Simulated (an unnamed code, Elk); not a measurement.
## YRh: levels along high-symmetry lines

```
CELL_PARAMETERS angstrom
3.40700 0.00000 0.00000
0.00000 3.40700 0.00000
0.00000 0.00000 3.40700
ATOMIC_POSITIONS crystal
Y 0.50000 0.50000 0.50000
Rh 0.00000 0.00000 0.00000
```

Atom numbers follow the list: Y1, Rh2.

The conventional cell has a = 3.407 Å, b = 3.407 Å, c = 3.407 Å, α = 90.00°, β = 90.00°, γ = 90.00°. Y (atom 1) is surrounded by 8 Rh at 2.95 Å. Rh (atom 2) has 8 Y at 2.95 Å as nearest neighbours.

The cell is COD entry 2310893, as deposited and not checked against the literature; nothing was relaxed.

All numbers below come from DFT, PBE, all-electron APW+lo, Dirac cores, scalar-relativistic bands with second-variational spin-orbit coupling (Elk 11.2.3 with local patches).

The runs use a Γ-centred 9×9×9 k mesh, Fermi–Dirac smearing of 0.0272 eV, R·Kmax = 8 on the mean sphere radius, lmax = 10, no spin polarisation; the unnamed code's LAPW agrees with Elk's plain run of this crystal in finding no gap (where the two part, Elk's levels and gaps are left out); second-variational spin–orbit splittings of p shells run somewhat low.

Points in fractions of the reciprocal vectors of this cell: Γ (0, 0, 0), X (0, 0.5, 0), M (0.5, 0.5, 0), R (0.5, 0.5, 0.5). The path joins them by straight lines in the order Γ–X–M–Γ–R–X–R–M; legs that retrace an earlier one aren't tabulated. Energies are in eV from the Fermi level.

Q: List the levels at Γ between -8 and 6 eV.

A: -5.89 (×2), -3.92 (×4), -1.76 (×4), -1.54 (×2), 2.21 (×4), 5.89 (×4).

Q: List the levels at X between -8 and 6 eV.

A: -3.08 (×2), -2.93 (×2), -2.47 (×2), -1.92 (×2), -1.76 (×2), -1.31 (×2), 0.39 (×2), 0.44 (×2), 2.29 (×2), 2.39 (×2), 5.10 (×2).

Q: List the levels at R between -8 and 6 eV.

A: -2.49 (×4), -2.39 (×2), -1.14 (×2), -0.96 (×4), -0.63 (×4), 5.04 (×2).

Q: What is the band gap?

A: None at this level of theory (metallic, semimetallic, or a small gap that the functional closes).

Wall-clock times with 2 atoms in the input: unnamed code, 20 s on one thread of Arm Neoverse V2. Some hosts were shared with other jobs. The unnamed code was a development build.
